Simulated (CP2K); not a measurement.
**GaP under changes of volume**

One of the cells (20.240 Å³/atom); the others are scaled copies at fixed shape and fractional positions:

```
Ga P
1.0
     3.85409    0.00000    0.00000
     1.92704    3.33774    0.00000
     1.92704    1.11258    3.14685
Ga P
1 1
Direct
  0.00000 0.00000 0.00000
  0.75000 0.75000 0.75000
```

- Program: CP2K 2026.2
- Functional: r2SCAN
- Potentials or basis: POTENTIAL_UZH Ga GTH-SCAN-q13, P GTH-SCAN-q5; TZVP-MOLOPT-SCAN-GTH basis
- Density cutoff: 9184 eV
- k mesh: 8 × 8 × 8
- Occupations: fermi-dirac, width 0.05 eV
- Spin: no spin polarisation

```csv
volume (Å³/atom),energy over the lowest point (meV/atom),pressure (GPa),gap on the mesh (eV)
19.026,18.89,5.8,1.84
19.431,?,?,?
19.836,0.73,1.5,1.91
20.240,0.00,-0.1,1.94
20.645,2.41,-1.8,1.93
21.050,8.88,-3.3,1.87
21.455,18.99,-4.7,1.72
```

Q: What does the run at 19.431 Å³/atom give?

A: Energy over the lowest point 7.11 meV/atom; pressure 3.6 GPa; gap on the mesh 1.87 eV.

Worked out: A Birch-Murnaghan fit of order 3 (a polynomial in V^(-2/3)) to the other rows has its minimum at 20.16 Å³/atom with B0 = V·E''(V) = 85 GPa and B' = 5.5. It gives 7.18 meV/atom at 19.431 Å³/atom, against the run's 7.11, and -dE/dV = 3.5 GPa, against 3.6. A parabola through the other rows of the gap, of slope 2.73 eV per unit of ln V there, gives 1.91 eV, against the run's 1.87.

Energies are extrapolated to zero smearing.

Caveats: the basis of atomic orbitals isn't converged, which shifts pressures, moduli and gaps.

A mesh can miss the band edges. Spin-orbit coupling on Ga is left out.

Cost: 7 timed runs behind this (r2SCAN single point; inputs of 2 atoms) took 63 to 87 s of wall time each (median 65 s), on one thread of AMD EPYC 9R45 (Zen 5). Launch command: `OMP_NUM_THREADS=1 cp2k.psmp -i gap_eos.inp -o gap_eos.out`. The hosts were shared, so the times are rough.
